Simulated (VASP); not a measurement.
ScPt:

```
CELL_PARAMETERS angstrom
3.28943 0.00000 0.00000
0.00000 3.28943 0.00000
0.00000 0.00000 3.28943
ATOMIC_POSITIONS crystal
Sc 0.50000 0.50000 0.50000
Pt 0.00000 0.00000 0.00000
```

The cell comes from a database or a generator and needn't be the stable form of this composition.

```yaml
Program: VASP 6.6.1
Task: relaxation of cell and atoms
Functional: RPBE
Potentials_or_basis: VASP PAW PBE potentials, release 64 (Sc_sv, Pt)
Cutoff: 600 eV
k_mesh: 12 × 12 × 12
Occupations: gaussian, width 0.1 eV
Spin: no spin polarisation
```

At the start: pressure 5.5 GPa; volume 17.80 Å³/atom.

Question: How do energy, volume and symmetry change on relaxing?

Answer: Over 16 steps the energy falls by 12.0 meV/atom and the volume is 18.51 Å³/atom (+4.0 %); space group Pm-3m (No. 221, to 0.05 Å).

Step by step:
```tsv
step	energy change (eV)	largest force (eV/Å)	pressure (GPa)	volume (Å³)
1	0.0000	0.0000	5.55	35.59
2	0.0090	0.0000	-5.56	38.86
3	-0.0241	0.0000	-0.05	37.05
4	-0.0241	0.0000	0.05	37.02
5	-0.0241	0.0000	0.05	37.02
6	-0.0241	0.0000	0.05	37.02
7	-0.0241	0.0000	0.05	37.02
8	-0.0241	0.0000	0.05	37.02
9	-0.0241	0.0000	0.05	37.02
10	-0.0241	0.0000	0.05	37.02
11	-0.0241	0.0000	0.05	37.02
12	-0.0241	0.0000	0.05	37.02
13	-0.0241	0.0000	0.05	37.02
14	-0.0241	0.0000	0.05	37.02
15	-0.0241	0.0000	0.05	37.02
16	-0.0241	0.0000	0.03	37.03
```

Final structure:
```cif
data_structure
_symmetry_space_group_name_H-M 'P 1'
_symmetry_Int_Tables_number 1
_cell_length_a 3.3330
_cell_length_b 3.3330
_cell_length_c 3.3330
_cell_angle_alpha 90.000
_cell_angle_beta 90.000
_cell_angle_gamma 90.000
_cell_volume 37.03
loop_
_atom_site_label
_atom_site_type_symbol
_atom_site_fract_x
_atom_site_fract_y
_atom_site_fract_z
_atom_site_occupancy
Sc1 Sc 0.50000 0.50000 0.50000 1
Pt1 Pt 0.00000 0.00000 0.00000 1
```

Caveat: the PAW data sets were made with another functional, which shifts forces and pressure a little.

Time and hardware: the RPBE cell relaxation behind this (2 atoms in its input) needed 2.5 min of wall time on one MPI rank of Intel Xeon 6975P-C (Granite Rapids). Command: `mpirun -np 1 vasp_std > vasp.out`. The host was shared with other jobs, which can slow a run.
